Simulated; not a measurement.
The cell is VInO4 (P2/c) from a database structure; cell and atoms were relaxed with r2SCAN. It is monoclinic, P2/c (No. 13); a = 4.737 Å, b = 5.631 Å, c = 4.942 Å, β = 92.1° in the conventional setting, 10.98 Å³ an atom. V has 6 O at 1.73–2.10 Å; In has 6 O at 2.08–2.30 Å; O has 2 V at 1.85–2.10 Å and 1 In at 2.08 Å; O has 1 V at 1.73 Å and 2 In at 2.15–2.30 Å.

```
CELL_PARAMETERS angstrom
4.73738 0.00000 0.01944
0.00000 5.63130 0.00000
-0.20556 0.00000 4.93753
ATOMIC_POSITIONS crystal
V 0.00000 0.81905 0.25000
V 0.00000 0.18095 0.75000
In 0.50000 0.29946 0.25000
In 0.50000 0.70054 0.75000
O 0.21034 0.09675 0.45598
O 0.78966 0.09675 0.04402
O 0.78966 0.90325 0.54402
O 0.21034 0.90325 0.95598
O 0.24850 0.62353 0.38900
O 0.75150 0.62353 0.11100
O 0.75150 0.37647 0.61100
O 0.24850 0.37647 0.88900
```

4 runs of a PAW code on this cell differ in the functional (and in the settings that go with it). Levels are in eV from each run's valence top; v1 is the last filled band, c1 the first empty one.

Run A, mean stress 0.0 GPa (compression positive):

| point | v4 | v3 | v2 | v1 | c1 | c2 |
| --- | --- | --- | --- | --- | --- | --- |
| Γ | -0.78 | -0.73 | -0.36 | -0.15 | 2.38 | 2.63 |
| Z | -1.05 | -1.02 | -0.67 | 0.00 | 1.98 | 2.69 |
| D | -0.74 | -0.74 | -0.45 | -0.45 | 2.43 | 2.43 |
| B | -0.64 | -0.64 | -0.36 | -0.36 | 2.46 | 2.46 |
| A | -0.74 | -0.74 | -0.42 | -0.42 | 2.53 | 2.53 |
| E | -1.00 | -1.00 | -0.62 | -0.62 | 2.61 | 2.61 |

Run B, mean stress +6.6 GPa (compression positive):

| point | v4 | v3 | v2 | v1 | c1 | c2 |
| --- | --- | --- | --- | --- | --- | --- |
| Γ | -0.76 | -0.73 | -0.34 | -0.15 | 2.09 | 2.37 |
| Z | -1.02 | -1.00 | -0.65 | 0.00 | 1.68 | 2.44 |
| D | -0.72 | -0.72 | -0.47 | -0.47 | 2.14 | 2.14 |
| B | -0.65 | -0.65 | -0.36 | -0.36 | 2.15 | 2.15 |
| A | -0.72 | -0.72 | -0.41 | -0.41 | 2.25 | 2.25 |
| E | -1.00 | -1.00 | -0.60 | -0.60 | 2.35 | 2.35 |

Run C, mean stress -3.1 GPa (compression positive):

| point | v4 | v3 | v2 | v1 | c1 | c2 |
| --- | --- | --- | --- | --- | --- | --- |
| Γ | -0.86 | -0.77 | -0.42 | -0.16 | 4.18 | 4.49 |
| Z | -1.11 | -1.09 | -0.75 | 0.00 | 3.78 | 4.57 |
| D | -0.80 | -0.80 | -0.49 | -0.49 | 4.24 | 4.24 |
| B | -0.70 | -0.70 | -0.37 | -0.37 | 4.25 | 4.25 |
| A | -0.78 | -0.78 | -0.49 | -0.49 | 4.40 | 4.40 |
| E | -1.09 | -1.09 | -0.70 | -0.70 | 4.48 | 4.48 |

Run D, mean stress -2.9 GPa (compression positive):

| point | v4 | v3 | v2 | v1 | c1 | c2 |
| --- | --- | --- | --- | --- | --- | --- |
| Γ | -0.84 | -0.76 | -0.41 | -0.16 | 3.43 | 3.73 |
| Z | -1.10 | -1.08 | -0.73 | 0.00 | 3.04 | 3.81 |
| D | -0.79 | -0.79 | -0.48 | -0.48 | 3.49 | 3.49 |
| B | -0.69 | -0.69 | -0.36 | -0.36 | 3.50 | 3.50 |
| A | -0.77 | -0.77 | -0.48 | -0.48 | 3.65 | 3.65 |
| E | -1.07 | -1.07 | -0.68 | -0.68 | 3.73 | 3.73 |

Question: Match the runs to PBE, r2SCAN, HSE06, PBE0.

Answer: A is r2SCAN, B is PBE, C is PBE0, D is HSE06. In order of the gap: PBE 1.68, r2SCAN 1.98, HSE06 3.04, PBE0 3.78 eV. The stress vanishes for r2SCAN, which relaxed the cell.

No spin polarisation and no zero-point or thermal motion.

Spin-orbit coupling is left out, which matters wherever the heavy atoms make up the band edges.

The program warns that its thresholds are loose for a hybrid's stress.

The meshes of the hybrids are coarse, so their gaps aren't converged to the digits shown.

Wall times with 12 atoms in the input: PBE band structure, 6.8 s; r2SCAN single point, 11 s; PBE relaxation, 42 s; r2SCAN relaxation, 62 s; PBE0 single point, 1.9 min; HSE06 single point, 1.9 min. They ran on 4 threads of Intel Xeon 6975P-C (Granite Rapids). Launch command: `dft run input.yaml --threads 4 --pin off --max-ram 7372MiB --backend cpu --events-out ev --progress --plain --runs-dir out`. Each time covers all that its run computed. The hosts were shared, so the times are rough. The program was a development build.
